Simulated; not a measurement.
# MnCO3 (Rhodochrosite) (R-3c): tuning threads

Aim: find the choice of threads that runs MnCO3 (Rhodochrosite) fastest, at PBE. This setting moves, with any that are tied to it; all else stays.

All numbers are computed with an electronic-structure code; they aren't measurements. Logs are shortened: lines on timing, memory, paths and dates and some standing lists are left out, and cuts for length are marked.

**1. Starting point**

It takes space group R-3c (No. 167, trigonal). Conventional cell: a = 4.773 Å, b = 4.773 Å, c = 15.642 Å, α = 90.00°, β = 90.00°, γ = 120.00°. Mn (site symmetry -3) is surrounded by 6 O at 2.19 Å. Around O (site symmetry 2) lie 1 C at 1.29 Å. Around C (site symmetry 32) lie 3 O at 1.29 Å.

**2. With threads 56**

Contents of input.yaml:

```yaml
crystal:
  lattice:
    - [2.3865, 1.3778464174, 5.214]
    - [-2.3865, 1.3778464174, 5.214]
    - [0.0, -2.7556928348, 5.214]
  atoms:
    - { symbol: Mn, position: [0.5, 0.5, 0.5], spin: 4.0 }
    - { symbol: Mn, position: [0.0, 0.0, 0.0], spin: 4.0 }
    - { symbol: O, position: [0.0195, 0.75, 0.4805] }
    - { symbol: O, position: [0.75, 0.4805, 0.0195] }
    - { symbol: O, position: [0.4805, 0.0195, 0.75] }
    - { symbol: O, position: [0.9805, 0.25, 0.5195] }
    - { symbol: O, position: [0.25, 0.5195, 0.9805] }
    - { symbol: O, position: [0.5195, 0.9805, 0.25] }
    - { symbol: C, position: [0.75, 0.75, 0.75] }
    - { symbol: C, position: [0.25, 0.25, 0.25] }
kpoints:
  mp_grid: { grid: [7, 7, 7] }
scf:
  occupations: { method: fermi_dirac, width: 0.05 }
hamiltonian:
  xc: pbe
  pseudopotentials: { kind: all_electron, lapw: { basis_error: 0.002 } }
magnetization:
  spin_polarized: true
output:
  forces: true
  stress: true
  eigenvalues: true
```

Potentials or basis: all-electron LAPW, scalar-relativistic.

On the command line:

```sh
$ dft run input.yaml --threads 56 --pin off --max-ram 65536MiB --backend cpu --events-out ev --progress --plain --runs-dir out
```

Standard output:

```text
Warning: RAYON_NUM_THREADS=56 ignored (pool sized by the plan → 56); use --threads N
LAPW: plane waves up to 13.157 Å⁻¹, error target 2.0e-3 eV per atom; small_component_spin mean_spin; C in spheres of 0.606 Å, 6 of its electrons in bands, Dirac shells []; O in spheres of 0.680 Å, 8 of its electrons in bands, Dirac shells []; Mn in spheres of 0.841 Å, 23 of its electrons in bands, Dirac shells [] (how accurate: hamiltonian.pseudopotentials.lapw.basis_error, Limitations)
Engine: dft, aarch64-unknown-linux-gnu
Pseudopotentials: kind: all_electron
Pseudopotential: Mn, LAPW, valence charge 23, lapw/all_electron/scalar/gaussian/Mn, Koelling and Harmon's equation, gaussian nucleus
[... 74 lines left out ...]
       -0.000000      -0.000000       2.380459
  P = ⅓ Tr σ = 4.5936 GPa (45.936 kbar)
--- Band table (eV; the first three rows and the last of 88) ---
  k-point 0 ↑: bands = ["-728.4468", "-728.4468", "-614.4390", "-614.4390", "-614.4390", "-614.4390", "-614.4150", "-614.4150", "-498.1945", "-498.1945", "-498.1945", "-498.1945", "-498.1945", "-498.1945", "-260.8284", "-260.8284", "-72.5437", "-72.5434", "-41.3311", "-41.3311", "-41.3288", "-41.3288", "-41.2778", "-41.2730", "-15.6444", "-15.2492", "-12.2928", "-12.2928", "-12.1215", "-12.1215", "-2.1097", "-1.8273", "-0.5835", "-0.1268", "-0.1268", "-0.0394", "-0.0394", "1.6030", "3.1739", "3.1739", "4.2581", "4.2581", "4.3418", "4.3418", "4.3991", "5.4458", "5.6170", "5.6170", "6.4568", "6.4568", "6.4714", "6.7267", "6.7267", "6.9161", "7.5968", "7.5968", "8.6048", "8.6048", "11.4371", "11.7935", "11.9825", "16.0400", "17.5080", "17.9774", "17.9774", "18.5085", "18.5085", "18.7568", "19.2930"]
  k-point 1 ↑: bands = ["-728.4468", "-728.4468", "-614.4390", "-614.4390", "-614.4390", "-614.4390", "-614.4150", "-614.4150", "-498.1945", "-498.1945", "-498.1945", "-498.1945", "-498.1945", "-498.1945", "-260.8284", "-260.8284", "-72.5437", "-72.5434", "-41.3310", "-41.3310", "-41.3289", "-41.3289", "-41.2776", "-41.2733", "-15.6087", "-15.2558", "-12.3033", "-12.2909", "-12.1656", "-12.1409", "-2.0008", "-1.7898", "-0.4782", "-0.1151", "-0.1136", "-0.0149", "0.0204", "1.4253", "3.2205", "3.3348", "4.0278", "4.0674", "4.2682", "4.3036", "4.6232", "5.3503", "5.4220", "5.5237", "6.4689", "6.4861", "6.5237", "6.7011", "6.7200", "6.9457", "7.5964", "7.6501", "8.5231", "8.5469", "11.7180", "11.9875", "12.0367", "16.3004", "16.9998", "17.4058", "17.9940", "18.2864", "18.3609", "18.8318", "19.5432"]
  k-point 2 ↑: bands = ["-728.4468", "-728.4468", "-614.4390", "-614.4390", "-614.4390", "-614.4390", "-614.4150", "-614.4150", "-498.1945", "-498.1945", "-498.1945", "-498.1945", "-498.1945", "-498.1945", "-260.8284", "-260.8284", "-72.5436", "-72.5434", "-41.3307", "-41.3307", "-41.3293", "-41.3293", "-41.2769", "-41.2739", "-15.5175", "-15.2786", "-12.3316", "-12.2837", "-12.2625", "-12.1874", "-1.7584", "-1.6703", "-0.3456", "-0.0493", "-0.0433", "0.0983", "0.1880", "1.1169", "3.2795", "3.3911", "3.6117", "3.7154", "4.1442", "4.4107", "4.7055", "4.9754", "5.2803", "5.4805", "6.4531", "6.5698", "6.6278", "6.6501", "6.7008", "6.8852", "7.7040", "7.8170", "8.3568", "8.4231", "12.0483", "12.1429", "12.7592", "15.9437", "16.7296", "16.9316", "17.3252", "17.9821", "18.3667", "18.7946", "19.3572"]
  k-point 43 ↓: bands = ["-726.4383", "-726.4383", "-612.9120", "-612.9120", "-612.9120", "-612.9120", "-612.8883", "-612.8883", "-498.1357", "-498.1357", "-498.1357", "-498.1357", "-498.1357", "-498.1357", "-260.7964", "-260.7964", "-67.5482", "-67.5481", "-36.4331", "-36.4328", "-36.4315", "-36.4314", "-36.3711", "-36.3706", "-15.3385", "-15.3131", "-12.1619", "-12.1275", "-12.0901", "-12.0808", "-1.8197", "-1.7956", "0.1092", "0.1706", "0.1760", "0.2346", "0.7673", "0.8933", "4.0145", "4.0396", "4.1126", "4.1752", "4.9432", "5.0405", "5.1841", "5.2136", "5.4930", "5.5114", "10.5795", "10.6138", "10.7840", "10.8167", "10.9326", "10.9823", "11.8968", "11.9326", "12.0064", "12.0301", "12.3623", "12.4958", "14.5965", "14.8649", "17.8389", "18.2854", "18.4883", "19.4407", "19.4768", "20.0356", "20.8355"]
```

Run time: 29 s. Hardware: 56 threads of Arm Neoverse N1, host not shared; peak memory 5.6 GiB.

What came out:

```yaml
Free_energy: -77419.5871 eV
Pressure: 4.6 GPa
Largest_force: 0.496 eV/Å
Band_gap_on_the_k_mesh: 1.82 eV, indirect (least direct gap 1.88 eV)
Net_moment: 10.00 μB per cell
Absolute_moment: 10.00 μB per cell
Site_moments: Mn +3.84; O +0.05; C +0.02 μB
```

**3. With threads 32**

input.yaml is that of step 2.

Potentials or basis: all-electron LAPW, scalar-relativistic.

On the command line:

```sh
$ dft run input.yaml --threads 32 --pin off --max-ram 65536MiB --backend cpu --events-out ev --progress --plain --runs-dir out
```

Wall time 42 s (32 threads of Arm Neoverse N1, host not shared); peak memory 4.4 GiB.

Results (log left out):

```yaml
Free_energy: -77419.5871 eV
Pressure: 4.6 GPa
Largest_force: 0.496 eV/Å
Band_gap_on_the_k_mesh: 1.82 eV, indirect (least direct gap 1.88 eV)
Net_moment: 10.00 μB per cell
Absolute_moment: 10.00 μB per cell
Site_moments: Mn +3.84; O +0.05; C +0.02 μB
```

**4. With threads 16**

input.yaml is that of step 3.

On the command line:

```sh
$ dft run input.yaml --threads 16 --pin off --max-ram 65536MiB --backend cpu --events-out ev --progress --plain --runs-dir out
```

It took 76 s on 16 threads of Arm Neoverse N1, host not shared; peak memory 3.3 GiB.

The run converged. Its results:

```
Free energy            : -77419.5871 eV
Pressure               : 4.6 GPa
Largest force          : 0.496 eV/Å
Band gap on the k mesh : 1.82 eV, indirect (least direct gap 1.88 eV)
Net moment             : 10.00 μB per cell
Absolute moment        : 10.00 μB per cell
Site moments           : Mn +3.84; O +0.05; C +0.02 μB
```

**5. With threads 8**

input.yaml is that of step 4.

On the command line:

```sh
$ dft run input.yaml --threads 8 --pin off --max-ram 65536MiB --backend cpu --events-out ev --progress --plain --runs-dir out
```

It took 2.4 min on 8 threads of Arm Neoverse N1, host not shared; peak memory 2.7 GiB.

It converged, with:

| Quantity | Value |
| --- | --- |
| Free energy | -77419.5871 eV |
| Pressure | 4.6 GPa |
| Largest force | 0.496 eV/Å |
| Band gap on the k mesh | 1.82 eV, indirect (least direct gap 1.88 eV) |
| Net moment | 10.00 μB per cell |
| Absolute moment | 10.00 μB per cell |
| Site moments | Mn +3.84; O +0.05; C +0.02 μB |

**6. With threads 4**

input.yaml is that of step 5.

Potentials or basis: all-electron LAPW, scalar-relativistic.

On the command line:

```sh
$ dft run input.yaml --threads 4 --pin off --max-ram 65536MiB --backend cpu --events-out ev --progress --plain --runs-dir out
```

It took 4.4 min on 4 threads of Arm Neoverse N1, host not shared.

The run was cut off at its time limit.

**7. Result**

```tsv
threads	energy less the last converged row (meV/atom)	SCF cycles	wall time (s)	peak memory (GiB)
56	0.00	10	29	5.6
32	0.00	10	42	4.4
16	0.00	10	76	3.3
8	0.00	10	150	2.7
4	timed out after 270 s	-	-	-
```

Fastest here: 56 (29 s); slowest of those that converged: 8 (150 s). These are single runs, one after another on one machine, so differences under about a fifth mean little.

Caveats: the magnetic or orbital state may not be the lowest; an odd mesh through Γ misses points on the zone boundary, where band edges often lie; only a ferromagnetic start was run, and an antiferromagnetic order may lie lower in energy.
